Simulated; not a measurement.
# Compressing LiMg5: a fit and a missing row

LiMg5, P-62m, a = 5.510 Å, c = 5.082 Å. The structure is a Materials Project entry; whether it is the stable form wasn't checked. The program: PBE, PAW, 420 eV, Γ-centred 9×9×8 mesh on 6 atoms, Gaussian smearing 0.10 eV; no spin polarisation. Shape and atoms are relaxed at each volume; pressure is positive in compression.

| V (Å³/atom) | P (GPa) |
| --- | --- |
| 19.596 | 5.32 |
| 20.264 | 3.68 |
| 20.932 | ? |
| 21.600 | 1.05 |
| 22.268 | 0.00 |
| 22.936 | -0.90 |
| 23.605 | -1.68 |
| 24.495 | -2.56 |

Task: Take V0 = 22.268 Å³/atom, fit the third-order Birch–Murnaghan form to the other rows, and predict the missing pressure.

Result: With the Eulerian strain f = ½[(V0/V)^(2/3) − 1] and y = P/[3f(1 + 2f)^(5/2)], the form is the line y = B0 + 1.5 B0 (B0′ − 4) f. Rows (f, y): 0.04448, 32.2; 0.03244, 32.3; 0.01026, 32.4; -0.00976, 32.3; -0.01906, 32.4; -0.03078, 32.5. Means f = 0.004597, y = 32.350; Σ(Δf)² = 0.004415, ΣΔfΔy = -0.01286; the slope is their ratio. y = 32.36 − 2.913 f GPa, so B0 = 32.4 GPa and B0′ = 4 + 2 × (-2.913)/(3 × 32.36) = 3.94. At V = 20.932, f = 0.02106, y = 32.30 and P = 2.26 GPa. The run gave 2.27 GPa, so the fit is 0.01 GPa too low, a small miss on the scale of the series.

Wall time of the runs with 6 atoms in the input, where recorded: PBE fixed-volume relaxation (7 runs), 63 to 88 s each; PBE cell relaxation, 72 s. They ran on one thread of Arm Neoverse V1. Each time covers all that its run computed. The hosts were shared, and the program was a development build.
